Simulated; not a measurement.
Input for the program (plane-wave DFT, PAW):

```yaml
crystal:
  lattice:
    - [3.7794236996, 0.0, 0.0]
    - [-1.8897118498, 3.2730769355, 0.0]
    - [0.0, 0.0, 6.2269674587]
  atoms:
    - { symbol: Cr, position: [0.0, 0.0, 0.0], spin: 4.08 }
    - { symbol: Cr, position: [0.0, 0.0, 0.5], spin: 4.08 }
    - { symbol: Se, position: [0.3333333333, 0.6666666667, 0.25], spin: -0.11 }
    - { symbol: Se, position: [0.6666666667, 0.3333333333, 0.75], spin: -0.11 }
basis:
  ecutwfc: 500
kpoints:
  mp_grid: { grid: [12, 12, 8] }
hamiltonian:
  xc: r2scan
scf:
  occupations: { method: gaussian, width: 0.1 }
output:
  forces: true
  stress: true
  eigenvalues: true
  populations: true
  write_density: true
  write_potential: true
  elf: true
  volumetric_format: npy
magnetization:
  spin_polarized: true
relax:
  adjacent_minimum: "off"
  f_tol: 0.005
  max_steps: 80
  cell: { stress_tol: 0.05 }
```

Command:
```bash
dft run input.yaml --threads 1 --pin off --max-ram 2560MiB --backend cpu --events-out ev --progress --plain --runs-dir out
```

These are results of an electronic-structure code, DFT r2SCAN, scalar-relativistic, plane waves, PAW, not measurements.

Part of what the program printed, abridged (final results; tables in files aren't shown):

```
SCF 2 converged in 11 iterations: F = -17724.424566 eV  dr2 = 3.45e-13
an SCF from ferrimagnetic starting moments (-4.08, 4.08, -0.11, -0.11 Bohr magnetons, atom by atom) was not made, so that it is not known whether that order lies lower: the deck asks for what bars it, or types moments that do (magnetization.spin_polarized, in the input reference, names some of the keys), or the run goes by scf.lower_state_search: light, the default, which as a rule tries one only behind a close that has lost an order of both signs, or on which an open d or half-filled 4f shell of a PAW file has lost a moment that was set nearer to Hund's than to what is left; or, under a Hubbard U, one that names an f shell that the input leaves bare beside given moments, or a larger moment  ...
SCF converged after 11 iterations
Stability not checked: this state was not tested for a lower state beside it, because the mixer in use, unlike msr1, does not test its closes by its own steps (another_mixer; see scf.mixing.algorithm and scf.lower_state_search)
Magnetization: 8.0000 μB (34.0000 up, 26.0000 down)
Absolute magnetization: 8.4832 μB (∫|ρ↑−ρ↓|, with the PAW one-centre terms)
Spin contamination: 0.1655 ħ² per cell (⟨S²⟩ above its minimum at these occupations)
Per-site moments (μB) at R_I (Å): [(3.70950460, 1.10568415), (3.70950460, 1.10568415), (-0.10229749, 1.10568415), (-0.10229749, 1.10568415)]
Free energy (F): -17724.424566 eV
Harris-Foulkes:  -17724.424566 eV  (|F-HF|=0.00e0)
Internal energy: -17724.418019 eV  (E = F + TS)
E sigma→0 (E₀):  -17724.421292 eV
Entropy (-TS):   -0.006546 eV (-1.637 meV/atom)
Fermi energy:    11.960873 eV
--- Per-component energies (eV) ---
  E_band       = -1215.919303
  E_kinetic    = 924.985490
  E_local      = -7635.252340  (includes V_loc(G=0)·N_el)
  E_nonlocal   = -1015.580676
  E_hartree    = 3591.331148
  E_xc         = -468.908300
  E_vxc        = -607.131020  (∫ρ·V_xc dr)
  E_paw        = -6269.378303  (= ΣΔE_a)
  E_vpaw       = -101.060763  (= ΣTr[D̂ρ^β])
  E_aug_tail   = 0.000079  (compensation charges beyond the density's cutoff)
  E_vtau       = 35.457594  (kinetic-family band-sum trace: ∫τ·v_τ [+ j·A + Jᵃ·Aᵃ] dr)
  E_ewald      = -6847.540922
  E_core_change = -4.074195  (= ΣΔE_core)
  E_smearing   = -0.006546  (= −TS)
--- Forces (eV/Å), atoms counted from 1 ---
  atom   1  Cr     0.00000000     0.00000000     0.00000000
  atom   2  Cr     0.00000000     0.00000000     0.00000000
  atom   3  Se     0.00000000     0.00000000     0.00000000
  atom   4  Se     0.00000000     0.00000000     0.00000000
--- Stress (GPa, compression-positive) ---
       -0.016163       0.000000       0.000000
        0.000000      -0.016163       0.000000
        0.000000       0.000000      -0.032597
  P = ⅓ Tr σ = -0.0216 GPa (-0.216 kbar)
--- Band table (eV; the first three rows and the last of 190) ---
  k-point 0 ↑: bands = ["-64.2441", "-64.2392", "-37.2802", "-37.2802", "-37.2799", "-37.2799", "-37.2789", "-37.2789", "-37.2781", "-37.2781", "-37.2722", "-37.2720", "-34.4992", "-34.4465", "-34.4465", "-34.4402", "-34.4402", "-34.4342", "-3.5772", "-2.2916", "4.6780", "7.4680", "7.4680", "8.6392", "9.4675", "9.4675", "9.6845", "9.6845", "10.1195", "10.1350", "10.1350", "10.5494", "10.5494", "11.1041", "13.4906", "13.4906", "13.9936", "14.9132", "18.3132", "18.3132", "20.9918", "21.5958"]
  k-point 1 ↑: bands = ["-64.2439", "-64.2394", "-37.2802", "-37.2802", "-37.2800", "-37.2800", "-37.2788", "-37.2788", "-37.2781", "-37.2781", "-37.2722", "-37.2720", "-34.4968", "-34.4463", "-34.4463", "-34.4405", "-34.4405", "-34.4367", "-3.5386", "-2.3562", "4.8249", "7.5127", "7.5127", "8.5717", "9.4152", "9.4152", "9.4901", "9.4901", "9.9107", "10.0992", "10.0992", "10.8560", "10.8560", "10.9965", "13.4228", "13.4228", "14.3208", "15.0329", "18.3572", "18.3572", "20.5044", "20.9134"]
  k-point 2 ↑: bands = ["-64.2434", "-64.2399", "-37.2802", "-37.2802", "-37.2801", "-37.2801", "-37.2787", "-37.2787", "-37.2782", "-37.2782", "-37.2722", "-37.2721", "-34.4897", "-34.4456", "-34.4456", "-34.4437", "-34.4411", "-34.4411", "-3.4255", "-2.5300", "5.2428", "7.6458", "7.6458", "8.2091", "8.9666", "8.9666", "9.5551", "9.5551", "9.6687", "10.0185", "10.0185", "10.7194", "11.3906", "11.3906", "13.2213", "13.2213", "15.0390", "15.3422", "18.4915", "18.4915", "19.7405", "20.1620"]
  k-point 94 ↓: bands = ["-59.3198", "-59.3198", "-37.2948", "-37.2948", "-37.2947", "-37.2947", "-37.2945", "-37.2945", "-37.2943", "-37.2943", "-37.2902", "-37.2902", "-29.5385", "-29.5385", "-29.5051", "-29.5051", "-29.5051", "-29.5051", "-2.2207", "-2.2207", "6.3285", "6.3285", "6.7019", "6.7019", "8.3946", "8.3946", "13.9393", "13.9393", "14.6090", "14.6090", "14.9476", "14.9476", "15.2096", "15.2096", "16.4656", "16.4656", "17.7351", "17.7351", "18.6022", "18.6022", "21.4279", "21.4279"]
--- Relaxed structure (1 steps of the walk, 1 accepted, 1 SCFs on fresh bases) ---
  F+E_penalty+E_count = -17724.42456550 eV   max|allowed force component| = 1.630e-29 eV/Å   (the final SCF, on the basis selected at the relaxed cell)
  cell:  # Å, volume = 77.0297 Å³
    - [3.77942369, 0.0, 0.0]
    - [-1.88971184, 3.27307693, 0.0]
    - [0.0, 0.0, 6.2269674587]
  atoms:
    - { symbol: Cr, position: [0.0, 0.0, 0.0] }
    - { symbol: Cr, position: [0.0, 0.0, 0.49999999] }
    - { symbol: Se, position: [0.33333333, 0.66666666, 0.24999999] }
    - { symbol: Se, position: [0.66666666, 0.33333333, 0.75] }
--- Löwdin populations: 4 sites ---
  site symbol q [e]    m [muB]
     0     Cr     13.2871     4.0996
     1     Cr     13.2871     4.0996
     2     Se     16.6074    -0.1477
     3     Se     16.6074    -0.1477
  spilling = 0.003516 (of n_electrons = 60.000000)
```

The relaxation met its thresholds.

The run took 3 min on 1 thread of Arm Neoverse V2, on a shared host, peak memory 0.99 GiB.

The state reached may not be the lowest one. Moments started parallel, and an antiferromagnetic order may lie lower.